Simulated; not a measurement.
**Deforming LaPd₃**

```
La Pd
1.0
     4.22800    0.00000    0.00000
     0.00000    4.22800    0.00000
     0.00000    0.00000    4.22800
La Pd
1 3
Cartesian
  0.0000 0.0000 0.0000
  0.0000 2.1140 2.1140
  2.1140 0.0000 2.1140
  2.1140 2.1140 0.0000
```

Atoms are numbered in the order listed.

The geometry is COD entry 1523422, unchecked; take it as a test cell.

Spin polarisation is left out, and whether a magnetic state lies lower isn't shown here.

Spin–orbit coupling is left out, though it moves levels of the heavy atoms by tenths of an eV or more.

Theory: DFT, PBEsol, all-electron PAW with datasets made for the crystal, scalar-relativistic.

The runs use a Γ-centred 9×9×9 k mesh, Fermi–Dirac smearing of 0.03 eV, cutoff 260 eV (chosen by the program for this cell), no spin polarisation.

The unchanged cell is at -6.27 GPa.

In a metal, stresses and small energies carry noise from the k mesh.

x, y and z are the Cartesian axes of the cell as listed; fractional coordinates follow a strain, and an engineering shear is twice the off-diagonal strain component.

Task: With this change (equal xy, yz and zx engineering shear strains of -2 %), what becomes of the energy and stress?

Result: Energy change +3 meV/atom; stress change (xx, yy, zz, yz, xz, xy) 0.13, 0.13, 0.13, 0.88, 0.88, 0.88 GPa, compression positive.

Task: With this change (equal xy, yz and zx engineering shear strains of -1 %), what becomes of the energy and stress?

Result: Energy change under 1 meV/atom; stress change (xx, yy, zz, yz, xz, xy) 0.03, 0.03, 0.03, 0.44, 0.44, 0.44 GPa, compression positive.

Task: With this change (equal xy, yz and zx engineering shear strains of +1 %), what becomes of the energy and stress?

Result: Energy change under 1 meV/atom; stress change (xx, yy, zz, yz, xz, xy) 0.03, 0.03, 0.03, -0.46, -0.46, -0.46 GPa, compression positive.

Task: With this change (equal xy, yz and zx engineering shear strains of +2 %), what becomes of the energy and stress?

Result: Energy change +3 meV/atom; stress change (xx, yy, zz, yz, xz, xy) 0.13, 0.13, 0.13, -0.92, -0.92, -0.92 GPa, compression positive.

Cost: 5 timed runs behind this (inputs of 4 atoms) needed 22 to 24 s of wall time each (median 22 s), on one thread of Intel Xeon 6975P-C (Granite Rapids). Launch command: `dft run input.yaml --threads 1 --pin off --max-ram 4096MiB --backend cpu --events-out ev --progress --plain --runs-dir out`. The hosts were shared with other jobs. The program was a development build.
